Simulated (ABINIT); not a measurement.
# TiTeSe (P3m1) in ABINIT: single point with PBEsol

Aim: the single point of TiTeSe with PBEsol.

Program: ABINIT 10.8.3 (patched build). These are calculated values, not measurements. Logs are shortened: lines on timing, memory, paths and dates and some standing lists are left out, and cuts for length are marked. The log counts tension as positive stress, the text compression.

### 1 The crystal as given

It takes space group P3m1 (No. 156, trigonal). The conventional cell has a = 3.685 Å, b = 3.685 Å, c = 6.635 Å, α = 90.00°, β = 90.00°, γ = 120.00°. Around Te (site symmetry 3m) lie 3 Ti at 2.79 Å. Se (site symmetry 3m) is surrounded by 3 Ti at 2.54 Å. Ti (site symmetry 3m) has 3 Se at 2.54 Å and 3 Te at 2.79 Å as nearest neighbours.

The cell comes from a database or a generator and needn't be the stable form of this composition.

### 2 Single point, PBEsol

run.abi reads:

```
# Pseudopotentials
pp_dirpath "./"
pseudos "Te.upf, Se.upf, Ti.upf"

# Structure
acell 6.9638824871 6.9638824871 12.5378615485
rprim
     1.0000000000     0.0000000000     0.0000000000
    -0.5000000000     0.8660254038     0.0000000000
     0.0000000000     0.0000000000     1.0000000000
ntypat 3
znucl 52 34 22
natom 3
typat 1 2 3
xred
     0.6666666667     0.3333333333     0.2516679400
     0.3333333333     0.6666666667     0.7696176800
     0.0000000000     0.0000000000     0.9787153900

# Plane-wave basis
ecut 1061.244064 eV

# k points
kptopt 1
ngkpt 6 6 3
nshiftk 1
shiftk 0.0 0.0 0.0

# Exchange and correlation
ixc -116133

# Bands and occupations
nband 27
occopt 3
tsmear 0.00183747

# SCF cycle
nstep 100
tolvrs 1.0e-10

# Output
iomode 3
prtwf 0
prtden 0
prteig 0
prtebands 0
```

Potentials or basis: PseudoDojo NC SR PBEsol v0.4.1 standard.

Command:

```sh
> abinit run.abi > log 2>&1
```

run.abo:

```text
.Version 10.8.3 of ABINIT
 Symmetries : space group P3 m 1 (#156); Bravais hP (primitive hexag.)
================================================================================
 Values of the parameters that define the memory need of the present run
     intxc =       0    ionmov =       0      iscf =       7    lmnmax =       6
     lnmax =       6     mgfft =      72  mpssoang =       3    mqgrid =    3525
     natom =       3  nloc_mem =       1    nspden =       1   nspinor =       1
    nsppol =       1      nsym =       6    n1xccc =    2501    ntypat =       3
    occopt =       3   xclevel =       2
       mpw =        6145          nfft =      115200          nkpt =          17
================================================================================
================================================================================

--------------------------------------------------------------------------------
------------- Echo of variables that govern the present computation ------------
--------------------------------------------------------------------------------
 -outvars: echo values of preprocessed input variables --------
            acell      6.9638824871E+00  6.9638824871E+00  1.2537861549E+01 Bohr
              amu      1.27600000E+02  7.89600000E+01  4.78800000E+01
             ecut      3.90000000E+01 Hartree
              ixc     -116133
         kptrlatt        6    0    0      0    6    0      0    0    3
          kptrlen      3.76135846E+01
            natom           3
            nband          27
            ngfft          40      40      72
             nkpt          17
            nstep         100
             nsym           6
           ntypat           3
           occopt           3
           prtden           0
        prtebands           0
           prteig           0
            prtwf           0
            rprim      1.0000000000E+00  0.0000000000E+00  0.0000000000E+00
                      -5.0000000000E-01  8.6602540380E-01  0.0000000000E+00
                       0.0000000000E+00  0.0000000000E+00  1.0000000000E+00
          spgroup         156
           tolvrs      1.00000000E-10
           tsmear      1.83747000E-03 Hartree
            typat      1  2  3
           xangst      1.8425639547E+00  1.0638047951E+00  1.6697540160E+00
                       1.8425639685E-10  2.1276095902E+00  5.1062213645E+00
                       1.8425641070E-10 -1.0638048832E-10  6.4935325214E+00
            xcart      3.4819412439E+00  2.0102997141E+00  3.1553777879E+00
                       3.4819412699E-10  4.0205994284E+00  9.6493599171E+00
                       3.4819415316E-10 -2.0102998806E-10  1.2270998055E+01
             xred      6.6666666670E-01  3.3333333330E-01  2.5166794000E-01
                       3.3333333337E-01  6.6666666663E-01  7.6961768000E-01
                       3.3333336091E-11 -3.3333336091E-11  9.7871539000E-01
            znucl       52.00000   34.00000   22.00000

================================================================================

 chkinp: Checking input parameters for consistency.

================================================================================
== DATASET  1 ==================================================================

--- !DatasetInfo
iteration_state: {dtset: 1, }
dimensions: {natom: 3, nkpt: 17, mband: 27, nsppol: 1, nspinor: 1, nspden: 1, mpw: 6145, }
cutoff_energies: {ecut:  39.0, pawecutdg:  -1.0, }
electrons: {nelect:   4.40000000E+01, charge:   0.00000000E+00, occopt:   3.00000000E+00, tsmear:   1.83747000E-03, }
meta: {optdriver: 0, ionmov: 0, optcell: 0, iscf: 7, paral_kgb: 0, }
...

 Real(R)+Recip(G) space primitive vectors, cartesian coordinates (Bohr,Bohr^-1):
 R(1)=  6.9638825  0.0000000  0.0000000  G(1)=  0.1435981  0.0829064  0.0000000
 R(2)= -3.4819412  6.0308991  0.0000000  G(2)=  0.0000000  0.1658128  0.0000000
 R(3)=  0.0000000  0.0000000 12.5378615  G(3)=  0.0000000  0.0000000  0.0797584
 Unit cell volume ucvol=  5.2657104E+02 bohr^3
 Angles (23,13,12)=  9.00000000E+01  9.00000000E+01  1.20000000E+02 degrees

 getcut: wavevector=  0.0000  0.0000  0.0000  ngfft=  40  40  72
         ecut(hartree)=     39.000   => boxcut(ratio)=   2.04273

--- Pseudopotential description ------------------------------------------------
- pspini: atom type   1  psp file is ./Te.upf
12 -116133 2 -1 1294                          pspcod,pspxc,lmax,lloc,mmax
     nproj     2     2     2

- pspini: atom type   2  psp file is ./Se.upf
12 -116133 2 -1 1198                          pspcod,pspxc,lmax,lloc,mmax
     nproj     2     2     2

- pspini: atom type   3  psp file is ./Ti.upf
12 -116133 2 -1 1586                          pspcod,pspxc,lmax,lloc,mmax
     nproj     2     2     2

   3.55408308E+03                                ecore*ucvol(ha*bohr**3)
--------------------------------------------------------------------------------

================================================================================

--- !BeginCycle
iteration_state: {dtset: 1, }
solver: {iscf: 7, nstep: 100, nline: 4, wfoptalg: 0, }
tolerances: {tolvrs: 1.00E-10, }
...

     iter   Etot(hartree)      deltaE(h)  residm     vres2
 ETOT  1  -283.75906667973    -2.838E+02 1.196E+00 5.118E+02
 ETOT  2  -280.79809419222     2.961E+00 2.267E-01 4.406E+04
 ETOT  3  -285.13629093057    -4.338E+00 6.107E-02 7.466E+02
 ETOT  4  -285.15979200245    -2.350E-02 1.226E-02 4.080E+02
 ETOT  5  -285.18745038729    -2.766E-02 4.590E-03 1.947E+01
 ETOT  6  -285.18930504088    -1.855E-03 2.112E-03 1.018E+01
 ETOT  7  -285.19024023712    -9.352E-04 3.820E-04 5.196E-01
 ETOT  8  -285.19029704640    -5.681E-05 3.886E-04 2.012E-02
 ETOT  9  -285.19029847743    -1.431E-06 1.308E-04 1.420E-03
 ETOT 10  -285.19029852695    -4.952E-08 1.045E-04 2.530E-04
 ETOT 11  -285.19029855758    -3.063E-08 3.226E-05 5.278E-06
 ETOT 12  -285.19029855780    -2.268E-10 2.562E-05 1.581E-07
 ETOT 13  -285.19029855782    -1.796E-11 7.802E-06 2.304E-09
 ETOT 14  -285.19029855782     2.046E-12 6.272E-06 3.878E-10
 ETOT 15  -285.19029855783    -5.741E-12 1.900E-06 4.618E-12

 At SCF step   15       vres2   =  4.62E-12 < tolvrs=  1.00E-10 =>converged.

 Cartesian components of stress tensor (hartree/bohr^3)
  sigma(1 1)=  1.14722898E-04  sigma(3 2)=  0.00000000E+00
  sigma(2 2)=  1.14722897E-04  sigma(3 1)=  0.00000000E+00
  sigma(3 3)=  5.50199163E-05  sigma(2 1)=  0.00000000E+00

--- !ResultsGS
iteration_state: {dtset: 1, }
comment   : Summary of ground state results
lattice_vectors:
- [  6.9638825,   0.0000000,   0.0000000, ]
- [ -3.4819412,   6.0308991,   0.0000000, ]
- [  0.0000000,   0.0000000,  12.5378615, ]
lattice_lengths: [   6.96388,    6.96388,   12.53786, ]
lattice_angles: [ 90.000,  90.000, 120.000, ] # degrees, (23, 13, 12)
lattice_volume:   5.2657104E+02
convergence: {deltae: -5.741E-12, res2:  4.618E-12, residm:  1.900E-06, diffor: null, }
etotal    :  -2.85190299E+02
entropy   :   0.00000000E+00
fermie    :   1.83849650E-01
cartesian_stress_tensor: # hartree/bohr^3
- [  1.14722898E-04,   0.00000000E+00,   0.00000000E+00, ]
- [  0.00000000E+00,   1.14722897E-04,   0.00000000E+00, ]
- [  0.00000000E+00,   0.00000000E+00,   5.50199163E-05, ]
pressure_GPa:  -2.7898E+00
xred      :
- [  6.6667E-01,   3.3333E-01,   2.5167E-01, Te]
- [  3.3333E-01,   6.6667E-01,   7.6962E-01, Se]
- [  3.3333E-11,  -3.3333E-11,   9.7872E-01, Ti]
cartesian_forces: # hartree/bohr
- [  1.54663450E-28,   2.08354964E-28,   4.81310454E-05, ]
- [  1.54663450E-28,  -5.06004911E-28,   2.14416309E-03, ]
- [ -3.09326900E-28,   2.97649948E-28,  -2.19229414E-03, ]
force_length_stats: {min:   4.81310454E-05, max:   2.19229414E-03, mean:   1.46152942E-03, }
...

 Integrated electronic density in atomic spheres:
 ------------------------------------------------
 Atom  Sphere_radius  Integrated_density
    1        2.00000         11.94950756
    2        2.00000         13.24948008
    3        2.00000          9.44490735
================================================================================

 ----iterations are completed or convergence reached----

 Mean square residual over all n,k,spin=   59.909E-10; max=  19.001E-07
 reduced coordinates (array xred) for    3 atoms
       0.666666666700      0.333333333300      0.251667940000
       0.333333333367      0.666666666633      0.769617680000
       0.000000000033     -0.000000000033      0.978715390000
 rms dE/dt=  1.2817E-02; max dE/dt=  2.7507E-02; dE/dt below (all hartree)
    1      -0.000000000000      0.000000000000     -0.000583346301
    2      -0.000000000000      0.000000000000     -0.026863105883
    3       0.000000000000     -0.000000000000      0.027506794432

 cartesian coordinates (angstrom) at end:
    1      1.84256395472415     1.06380479506545     1.66975401602199
    2      0.00000000018426     2.12760959023727     5.10622136447547
    3      0.00000000018426    -0.00000000010638     6.49353252144486

 cartesian forces (hartree/bohr) at end:
    1      0.00000000000000     0.00000000000000     0.00004813104538
    2      0.00000000000000    -0.00000000000000     0.00214416309047
    3     -0.00000000000000     0.00000000000000    -0.00219229413585
 frms,max,avg= 1.0223016E-03 2.1922941E-03   0.000E+00  0.000E+00 -1.604E-06 h/b

 cartesian forces (eV/Angstrom) at end:
    1      0.00000000000000     0.00000000000000     0.00247499786500
    2      0.00000000000000    -0.00000000000000     0.11025729919326
    3     -0.00000000000000     0.00000000000000    -0.11273229705826
 frms,max,avg= 5.2568863E-02 1.1273230E-01   0.000E+00  0.000E+00 -8.249E-05 e/A
 length scales=  6.963882487100  6.963882487100 12.537861548500 bohr
              =  3.685127909080  3.685127909080  6.634750600422 angstroms
 Fermi (or HOMO) energy (hartree) =   0.18385   Average Vxc (hartree)=  -0.37440
 Eigenvalues (hartree) for nkpt=  17  k points:
 kpt#   1, nband= 27, wtk=  0.00926, kpt=  0.0000  0.0000  0.0000 (reduced coord)
  -1.92524   -1.56310   -1.56310   -1.56270   -1.56270   -1.56263   -1.15335   -1.15335
  -1.15158   -1.15158   -1.15090   -1.05591   -1.05591   -1.05525   -0.31091   -0.23956
   0.00054    0.09746    0.09746    0.16607    0.19652    0.19652    0.21438    0.21707
   0.21707    0.30666    0.30666
      occupation numbers for kpt#   1
   2.00000    2.00000    2.00000    2.00000    2.00000    2.00000    2.00000    2.00000
   2.00000    2.00000    2.00000    2.00000    2.00000    2.00000    2.00000    2.00000
   2.00000    2.00000    2.00000    1.99987    0.00203    0.00203    0.00000    0.00000
   0.00000    0.00000    0.00000
 prteigrs : prtvol=0 or 1, do not print more k-points.

--- !EnergyTerms
iteration_state     : {dtset: 1, }
comment             : Components of total free energy in Hartree
kinetic             :  1.58559815613487E+02
hartree             :  8.52627969003071E+01
xc                  : -5.69853256172061E+01
Ewald energy        : -1.54017727914837E+02
psp_core            :  6.74948453732229E+00
local_psp           : -2.43139325337201E+02
non_local_psp       : -8.16196362416700E+01
internal            : -2.85189918059798E+02
'-kT*entropy'       : -3.80498027655413E-04
total_energy        : -2.85190298557826E+02
total_energy_eV     : -7.76042336766364E+03
band_energy         : -3.72893950025389E+01
...

 Cartesian components of stress tensor (hartree/bohr^3)
  sigma(1 1)=  1.14722898E-04  sigma(3 2)=  0.00000000E+00
  sigma(2 2)=  1.14722897E-04  sigma(3 1)=  0.00000000E+00
  sigma(3 3)=  5.50199163E-05  sigma(2 1)=  0.00000000E+00

-Cartesian components of stress tensor (GPa)         [Pressure= -2.7898E+00 GPa]
- sigma(1 1)=  3.37526418E+00  sigma(3 2)=  0.00000000E+00
- sigma(2 2)=  3.37526416E+00  sigma(3 1)=  0.00000000E+00
- sigma(3 3)=  1.61874182E+00  sigma(2 1)=  0.00000000E+00

== END DATASET(S) ==============================================================
================================================================================

 -outvars: echo values of variables after computation  --------
            acell      6.9638824871E+00  6.9638824871E+00  1.2537861549E+01 Bohr
           etotal     -2.8519029856E+02
            fcart      1.5466344977E-28  2.0835496350E-28  4.8131045382E-05
                       1.5466344977E-28 -5.0600491136E-28  2.1441630905E-03
                      -3.0932689954E-28  2.9764994786E-28 -2.1922941359E-03
            rprim      1.0000000000E+00  0.0000000000E+00  0.0000000000E+00
                      -5.0000000000E-01  8.6602540380E-01  0.0000000000E+00
                       0.0000000000E+00  0.0000000000E+00  1.0000000000E+00
           strten      1.1472289754E-04  1.1472289707E-04  5.5019916312E-05
                       0.0000000000E+00  0.0000000000E+00  0.0000000000E+00
           xangst      1.8425639547E+00  1.0638047951E+00  1.6697540160E+00
                       1.8425639685E-10  2.1276095902E+00  5.1062213645E+00
                       1.8425641070E-10 -1.0638048832E-10  6.4935325214E+00
             xred      6.6666666670E-01  3.3333333330E-01  2.5166794000E-01
                       3.3333333337E-01  6.6666666663E-01  7.6961768000E-01
                       3.3333336091E-11 -3.3333336091E-11  9.7871539000E-01
 Calculation completed.
```

It took 2.4 min on 1 thread of Arm Neoverse V1, shared host; peak memory 0.12 GiB.

What came out:

```
Free energy                                           : -7760.4234 eV
Pressure                                              : -2.8 GPa
Largest force                                         : 0.113 eV/Å
Band gap on the k mesh                                : none (metal or under the smearing width)
Valence electrons inside the program's atomic spheres : Te 11.95; Se 13.25; Ti 9.44
```

Forces on the atoms (eV/Å):
```
Te   0.000  0.000  0.002
Se   0.000  0.000  0.110
Ti   0.000  0.000 -0.113
```

Caveat: this functional lacks dispersion, which binds the layers, so the pressure and a relaxed spacing across them are unreliable. The run has no spin-orbit coupling, so splittings on Te are missing.
